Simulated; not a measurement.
Crystal: EuSi2Pd2.

```
Eu Pd Si
1.0
    -2.11839    2.11839    4.97638
     2.11839   -2.11839    4.97638
     2.11839    2.11839   -4.97638
Eu Pd Si
1 2 2
Direct
  0.00000 0.00000 0.00000
  0.75000 0.25000 0.50000
  0.25000 0.75000 0.50000
  0.37845 0.37845 0.00000
  0.62155 0.62155 0.00000
```

The cell is a database's computed one.

Alike in all runs: program unnamed; functional PBEsol; potentials or basis built-in PAW; cutoff 420 eV (not typed: the program's choice for these potentials); k mesh 9 × 9 × 9; occupations fermi-dirac, width 0.05 eV.

The same cell was started in several ways:

```tsv
start	free energy over the lowest (meV/atom)	net moment (μB)	site or absolute moments (μB)	gap
collinear spin, random start of up to 1.5 μB	0.0	6.81	Eu +6.62; Pd +0.01; Si -0.01	none (metal or under the smearing width)
no spin polarisation	1334.2	-	-	none (metal or under the smearing width)
collinear spin, ferromagnetic start of up to 8.5 μB	0.0	6.81	Eu +6.62; Pd +0.01; Si -0.01	none (metal or under the smearing width)
collinear spin, ferromagnetic start of up to 7 μB	0.0	6.81	Eu +6.62; Pd +0.01; Si -0.01	none (metal or under the smearing width)
```

Allowing spin polarisation gains 1334 meV/atom. A still lower state may exist.

Caveats: without U or exact exchange the f levels are misplaced, which can close gaps and shift moments and volumes; spin-orbit coupling is left out, which moves the levels of the heavy elements (some runs).

Cost: 4 timed runs behind this (PBEsol single point; inputs of 5 atoms) needed 7.7 to 32 s of wall time each, on 2 threads of Arm Neoverse V2. Launch command: `dft run input.yaml --threads 2 --pin off --max-ram 5632MiB --backend cpu --events-out ev --progress --plain --runs-dir out`. The hosts were shared with other jobs. The program was a development build.
